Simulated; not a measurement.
Runs of the program on WC. Symmetry: Fm-3m, No. 225, cubic system. Conventional cell: a = 4.385 Å, b = 4.385 Å, c = 4.385 Å, α = 90.00°, β = 90.00°, γ = 90.00°. W (site symmetry m-3m) has 6 C at 2.19 Å as nearest neighbours. C (site symmetry m-3m) is surrounded by 6 W at 2.19 Å. Measurements of this composition are mostly on another form, of space group No. 187.

```tsv
task	level	potentials or basis	k mesh	cutoff (eV)	smearing	basis error allowed	mesh quality	gap on the mesh (eV)	pressure (GPa)	V0 of scaled cells (Å³/atom)	B0 (GPa)
equation of state	PBEsol	all-electron LAPW, scalar-relativistic	10 × 10 × 10	-	fermi-dirac 0.05 eV	0.001 eV/atom	not flagged	-	-	10.25	(a)
band structure	PBEsol	all-electron LAPW, scalar-relativistic	10 × 10 × 10	336	fermi-dirac 0.05 eV	0.001 eV/atom	not flagged	-	-10.2	-	-
single point	PBEsol	all-electron LAPW, scalar-relativistic	6 × 6 × 6	336	fermi-dirac 0.03 eV	0.001 eV/atom	coarse	none	(c)	-	-
equation of state	LDA	all-electron LAPW, scalar-relativistic	10 × 10 × 10	-	fermi-dirac 0.05 eV	0.001 eV/atom	not flagged	-	-	10.09	(b)
equation of state	r2SCAN	all-electron LAPW, scalar-relativistic	10 × 10 × 10	-	fermi-dirac 0.05 eV	0.001 eV/atom	not flagged	-	-	10.39	380
density of states	PBEsol	all-electron PAW datasets made for the crystal	10 × 10 × 10	340	fermi-dirac 0.05 eV	-	not flagged	none	-10.2	-	-
phonons	PBEsol	all-electron LAPW, scalar-relativistic	10 × 10 × 10	360	fermi-dirac 0.05 eV	0.001 eV/atom	not flagged	none	-	-	-
band structure	LDA	all-electron LAPW, scalar-relativistic	10 × 10 × 10	337	fermi-dirac 0.05 eV	0.001 eV/atom	not flagged	-	-16.1	-	-
```

Alike in all rows: no spin polarisation; cell as given.

Estimate the missing entries.

(a) 389; (b) 404; (c) -9.4.

Caveats: some runs use coarse meshes; the k mesh is thin for a metal, which can move the energy by tens of meV per atom (some runs); the program warned that the printed levels may be off, so bands, gaps and densities of states are rough (some runs); a metal's response needs a denser mesh (some runs).

A k mesh can miss the band edges, and the runs leave out spin-orbit coupling on W.

A gap of «none» marks a metal or a gap under the smearing width.

Not every run made on this cell is shown here.

Cost: 8 timed runs behind this took 4.8 s to 3 min of wall time each (median 50 s), on one thread of AMD EPYC 7R43 (Zen 3) or Arm Neoverse V2. Of these: PBEsol single point, 4.8 s; LDA band structure, 16 s; PBEsol band structure, 16 s; PBEsol equation of state, 2.2 min; LDA equation of state, 2.3 min; r2SCAN equation of state, 3 min. Each time covers all that its run computed. The hosts were shared, so the times are rough. The program was a development build.
